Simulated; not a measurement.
The cell comes from COD entry 9009697, which wasn't checked; take it as a given geometry.

A run of the program printed the following.

```
In: projections on atomic orbitals take those of the free atom 1s2 2s2 2p6 3s2 3p6 3d10 4s2 4p6 4d10 5s2 5p1, of charge +0.00 (hamiltonian.pseudopotentials.projection_atoms)
Pt: projections on atomic orbitals take those of the free atom 1s2 2s2 2p6 3s2 3p6 3d10 4s2 4p6 4d10 4f14 5s2 5p6 5d9 6s1, of charge +0.00 (hamiltonian.pseudopotentials.projection_atoms)
LAPW: plane waves up to 8.441 Å⁻¹, error target 1.0e-3 eV per atom; small_component_spin mean_spin; In in spheres of 1.372 Å, 21 of its electrons in bands, Dirac shells []; Pt in spheres of 1.384 Å, 42 of its electrons in bands, Dirac shells []
Engine: dft
Pseudopotentials: kind: all_electron
Pseudopotential: In, LAPW, valence charge 21, Koelling and Harmon's equation, gaussian nucleus
Pseudopotential: Pt, LAPW, valence charge 42, Koelling and Harmon's equation, gaussian nucleus
Functional definition: PBE
  parameter kappa = 0.804
  parameter beta = 0.06672455060314922
  exchange = pbe_x(kappa = kappa, mu = beta*pi^2/3)
  correlation = pbe_c(beta = beta)
Crystal: 3 atoms, lattice volume = 64.436 Å³
Basis set: ecut = 271.48613040812796 eV, 645 PW (Γ), exchange–correlation at level 2
Bands: 51, of which v1, the nominal top of the filled ones, is band 42 counted from 1 (41 counted from 0)
Symmetry: 48 space group operations
Space group: Fm-3m (ITA 225), of the structure as read, at distance tolerance 4.0e-5 Å
k-points: 56 of 1331
Non-local potential: In, projectors of the file, none
Non-local potential: Pt, projectors of the file, none
Initial density: superposition of atomic densities (chi_scale 0.1, normalization cell, long waves kept (reshape's long-wave potential 0.00 eV rms))
Initial wavefunctions: plane waves of lowest kinetic energy (no species holds an atomic orbital)
Functional: x = pbe(κ = 0.804, μ = 0.2195149727645171), c = pbe(β = 0.06672455060314922)
iter 1 solved again at ethr=2.48e-4 eV; its pass at ethr=1.00e-1 eV (dr2=2.08e-1 eV) is discarded
SCF iter   1: F=—  HF=-821050.902592 eV  |F-HF|=—  |Δ(HF+E_count)|=         —  Δρ=1.99e-2  dr2=2.09e-1  ethr=2.48e-4  ⟨swp⟩=2.8  Hψ=18069  notcnv=0
preconditioner: auto → LDOS  [metal: Δε(μ)=0.018 eV  Ē_g=16.211 eV  σ=0.030 eV  W_gap=0.15  n_scr=26 (ndim 8)  ℏωp=27.8 eV  f_vac=0.094  D(μ)=1.46/eV (n_scr^D=14)  β→1.0]
iter 2 solved again at ethr=1.27e-5 eV; its pass at ethr=2.48e-4 eV (dr2=1.07e-2 eV) is discarded
SCF iter   2: F=—  HF=-821050.810907 eV  |F-HF|=—  |Δ(HF+E_count)|=   9.17e-2  Δρ=3.60e-3  dr2=1.07e-2  ethr=1.27e-5  ⟨swp⟩=2.0  Hψ=14608  notcnv=0
SCF iter   3: F=—  HF=-821050.647002 eV  |F-HF|=—  |Δ(HF+E_count)|=   1.64e-1  Δρ=3.19e-3  dr2=4.87e-3  ethr=1.27e-5  ⟨swp⟩=3.0  Hψ=9640  notcnv=0
SCF iter   4: F=—  HF=-821050.629776 eV  |F-HF|=—  |Δ(HF+E_count)|=         —  Δρ=1.26e-3  dr2=6.92e-4  ethr=5.80e-6  ⟨swp⟩=2.0  Hψ=8155  notcnv=0
the basis was enlarged: its passes take 211.7 KiB over the memory plan, 1 of 1 planned eigensolver slots
SCF iter   5: F=—  HF=-821050.629782 eV  |F-HF|=—  |Δ(HF+E_count)|=   6.82e-6  Δρ=2.91e-4  dr2=4.60e-5  ethr=8.24e-7  ⟨swp⟩=2.1  Hψ=8157  notcnv=0
SCF iter   6: F=—  HF=-821050.629838 eV  |F-HF|=—  |Δ(HF+E_count)|=   5.58e-5  Δρ=4.40e-5  dr2=1.59e-6  ethr=5.47e-8  ⟨swp⟩=3.0  Hψ=8412  notcnv=0
SCF iter   7: F=—  HF=-821050.629840 eV  |F-HF|=—  |Δ(HF+E_count)|=   1.47e-6  Δρ=8.58e-6  dr2=7.62e-8  ethr=1.89e-9  ⟨swp⟩=3.0  Hψ=8451  notcnv=0
SCF iter   8: F=-821050.629839 eV  HF=-821050.629840 eV  |F-HF|=4.69e-8  |Δ(HF+E_count)|=   4.52e-8  Δρ=4.12e-6  dr2=1.70e-8  ethr=9.08e-11  ⟨swp⟩=3.0  Hψ=8384  notcnv=0
SCF 1 converged in 8 iterations: F = -821050.629839 eV  dr2 = 1.70e-8
NSCF: frozen V_eff on 57 k-points
SCF converged after 8 iterations
Free energy (F): -821050.629839 eV
Harris-Foulkes:  -821050.629840 eV  (|F-HF|=4.69e-8)
Internal energy: -821050.626095 eV  (E = F + TS)
E sigma→0 (E₀):  -821050.627967 eV
Entropy (-TS):   -0.003744 eV (-1.248 meV/atom)
Fermi energy:    17.559456 eV
--- Per-component energies (eV) ---
  E_band       = -4696.118671
  E_kinetic    = 904869.996089
  E_xc         = -18403.057753
  E_electrostatic = -1707517.564431  (all electrons and nuclei)
  E_smearing   = -0.003744  (= −TS)
  E_closure    = 0.000000  (closes the sum)
  E_atoms      = -821038.070154  (free atoms, spherical and without spin; not in F)
  Σ components = -821050.629839   (vs F -821050.629839, Δ=0.00e0)
  Basis errors (estimates in eV, not in F): energy 3.5e-4 per atom: plane waves 3.1e-4 (1.7e-4 summed), levels above the bands 5.9e-151, relativity 5.6e-8, radial functions 3.7e-5, core shells 2.4e-7; eigenvalues (radial functions only) 1.4e-6; not estimated: angular momenta, meshes, grids; target (lapw.basis_error) 1.0e-3; muffin-tin radii In 1.372 Å, Pt 1.384 Å
--- Forces (eV/Å), atoms counted from 1 ---
  atom   1  In    -0.00000000     0.00000000    -0.00000000
  atom   2  In    -0.00000000     0.00000000    -0.00000000
  atom   3  Pt    -0.00000000     0.00000000     0.00000000
  max |Σ_I F_I| component: 1.85e-17 eV/Å
--- Stress (GPa, compression-positive) ---
        5.643883      -0.000000       0.000000
       -0.000000       5.643883       0.000000
        0.000000       0.000000       5.643883
  P = ⅓ Tr σ = 5.6439 GPa (56.439 kbar)
--- Band table (eV; the first three rows and the last of 56) ---
  k-point 0: bands = ["-285.5104", "-285.5104", "-285.5104", "-285.4798", "-285.4798", "-97.6981", "-97.6971", "-80.7154", "-56.1871", "-56.1871", "-56.1871", "-56.1803", "-56.1803", "-56.1803", "-49.2599", "-49.2376", "-49.2376", "-49.2376", "-49.2201", "-49.2201", "-49.2201", "-34.9663", "-34.9663", "-34.9663", "2.8201", "2.8201", "3.0093", "3.0093", "3.0093", "3.3334", "3.3334", "3.3334", "3.5670", "3.5670", "7.6502", "13.3603", "13.3603", "13.3603", "14.7309", "14.7309", "18.6640", "22.0594", "22.0594", "22.0594", "22.3654", "22.3654", "22.3654", "23.3342", "23.6569", "23.6569", "23.6569"]
  k-point 1: bands = ["-285.5104", "-285.5104", "-285.5104", "-285.4798", "-285.4798", "-97.6981", "-97.6971", "-80.7154", "-56.1869", "-56.1869", "-56.1869", "-56.1804", "-56.1804", "-56.1804", "-49.2599", "-49.2376", "-49.2376", "-49.2376", "-49.2201", "-49.2201", "-49.2201", "-34.9663", "-34.9663", "-34.9663", "2.8347", "2.8347", "3.0085", "3.0161", "3.0161", "3.3274", "3.3274", "3.3313", "3.5505", "3.5505", "7.7560", "13.2277", "13.4027", "13.4027", "14.7097", "14.7097", "18.6785", "20.5452", "21.4149", "21.4149", "22.8488", "22.8494", "22.8494", "23.3206", "23.7845", "23.7845", "24.8572"]
  k-point 2: bands = ["-285.5104", "-285.5104", "-285.5104", "-285.4798", "-285.4798", "-97.6981", "-97.6972", "-80.7154", "-56.1866", "-56.1865", "-56.1865", "-56.1808", "-56.1808", "-56.1808", "-49.2599", "-49.2376", "-49.2376", "-49.2376", "-49.2201", "-49.2201", "-49.2201", "-34.9665", "-34.9663", "-34.9663", "2.8772", "2.8772", "3.0107", "3.0358", "3.0358", "3.3098", "3.3098", "3.3205", "3.5031", "3.5031", "8.0696", "12.8902", "13.5141", "13.5141", "14.6634", "14.6634", "17.9397", "19.8653", "20.6611", "20.6611", "22.5886", "22.9008", "22.9008", "23.4969", "24.4624", "24.4624", "27.0707"]
  k-point 55: bands = ["-285.5104", "-285.5104", "-285.5104", "-285.4798", "-285.4798", "-97.6976", "-97.6976", "-80.7154", "-56.1880", "-56.1877", "-56.1843", "-56.1831", "-56.1796", "-56.1794", "-49.2599", "-49.2376", "-49.2376", "-49.2376", "-49.2201", "-49.2201", "-49.2201", "-34.9668", "-34.9667", "-34.9663", "2.9874", "2.9976", "3.0128", "3.0880", "3.1884", "3.1910", "3.2360", "3.3003", "3.3442", "3.3822", "11.6284", "11.7641", "12.8885", "13.4425", "14.4952", "14.7212", "15.0655", "15.2550", "16.6726", "21.7415", "22.8840", "23.7776", "24.6023", "26.9104", "28.8311", "29.6534", "30.0356"]
--- Löwdin populations: 3 sites ---
  site symbol       q [e]
     0     In     49.0668
     1     In     49.0668
     2     Pt     77.7611
  spilling = 0.000598 (of n_electrons = 176.000000)
```

The cell and starting positions:

```
CELL_PARAMETERS angstrom
0.00000 3.18200 3.18200
3.18200 0.00000 3.18200
3.18200 3.18200 0.00000
ATOMIC_POSITIONS crystal
In 0.25000 0.25000 0.25000
In 0.75000 0.75000 0.75000
Pt 0.00000 0.00000 0.00000
```

Parts of the input that the log doesn't repeat:

```yaml
  band_path:
    path:
      - [0.0, 0.0, 0.0]
      - [0.5, 0.0, 0.5]
      - [0.625, 0.25, 0.625]
      - [0.375, 0.375, 0.75]
      - [0.0, 0.0, 0.0]
      - [0.5, 0.5, 0.5]
      - [0.5, 0.25, 0.75]
      - [0.5, 0.0, 0.5]
    npoints: 8
output:
  forces: true
  stress: true
  eigenvalues: true
  populations: true
  dos: { projected: true, de: 0.2, e_range: [-14, 8] }
```

Task: Write the input that produced this log.

Result: 
```yaml
crystal:
  lattice:
    - [0.0, 3.182, 3.182]
    - [3.182, 0.0, 3.182]
    - [3.182, 3.182, 0.0]
  atoms:
    - { symbol: In, position: [0.25, 0.25, 0.25] }
    - { symbol: In, position: [0.75, 0.75, 0.75] }
    - { symbol: Pt, position: [0.0, 0.0, 0.0] }
kpoints:
  mp_grid: { grid: [11, 11, 11] }
  band_path:
    path:
      - [0.0, 0.0, 0.0]
      - [0.5, 0.0, 0.5]
      - [0.625, 0.25, 0.625]
      - [0.375, 0.375, 0.75]
      - [0.0, 0.0, 0.0]
      - [0.5, 0.5, 0.5]
      - [0.5, 0.25, 0.75]
      - [0.5, 0.0, 0.5]
    npoints: 8
scf:
  occupations: { method: fermi_dirac, width: 0.03 }
hamiltonian:
  xc: pbe
  pseudopotentials: { kind: all_electron, lapw: { basis_error: 0.001 } }
output:
  forces: true
  stress: true
  eigenvalues: true
  populations: true
  dos: { projected: true, de: 0.2, e_range: [-14, 8] }
```
This is the input that was run; digits and keys that the log doesn't show could differ in an equivalent one.

Cost: the run behind this (3 atoms in its input) needed 63 s on one thread (processor not recorded). The program was a development build.
